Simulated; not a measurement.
**Two states of NaFeO₂**

```xyz
8
Lattice="10.4519 2.9310 0.0000 9.6300 4.2813 2.6015 10.4519 1.3503 2.6015" Properties=species:S:1:pos:R:3 pbc="T T T"
Na    0.0000    0.0000    0.0000
Na   15.2669    4.2813    2.6015
Fe    7.6335    2.1406    1.3007
Fe   22.9004    6.4219    3.9022
O     3.3893    0.9504    0.5775
O    18.6562    5.2317    3.1790
O    11.8777    3.3308    2.0239
O    27.1446    7.6121    4.6254
```

Level: PBE, with U = 4.04 eV and J = 0.7 eV on Fe d (all-electron-ortho-atomic projectors); 420 eV; 7×7×7 Γ-centred mesh; fermi-dirac occupations (width 0.0232 eV); the program, fixed geometry.

State A: Fe3 up, Fe4 down (collinear spin). State B: Fe3 up, Fe4 up (collinear spin).

Q: Compare the two self-consistent states.

A: State B is lower by 8.2 meV an atom at zero smearing.

```tsv
state	free energy (meV/atom)	largest moment in a small sphere (μB)	net moment (μB/cell)	gap on mesh (eV)	pressure (GPa)	largest force (eV/Å)
A	8.2	0.92	0.00	2.12	0.4	1.90
B	0.0	0.91	2.00	2.21	0.0	1.90
```

Origin: a database entry at a rescaled volume. Caveats: atoms or cell far from equilibrium; gaps of Fe, Co and Ni magnets come out low on these datasets; an odd or shifted mesh can miss the band edges, so this level's true gap may be smaller.

Of two timed runs behind this (inputs of 8 atoms), the shorter needed 6.2 min of wall time and the longer 7.7 min, on one thread (processor not recorded). The program was a development build.
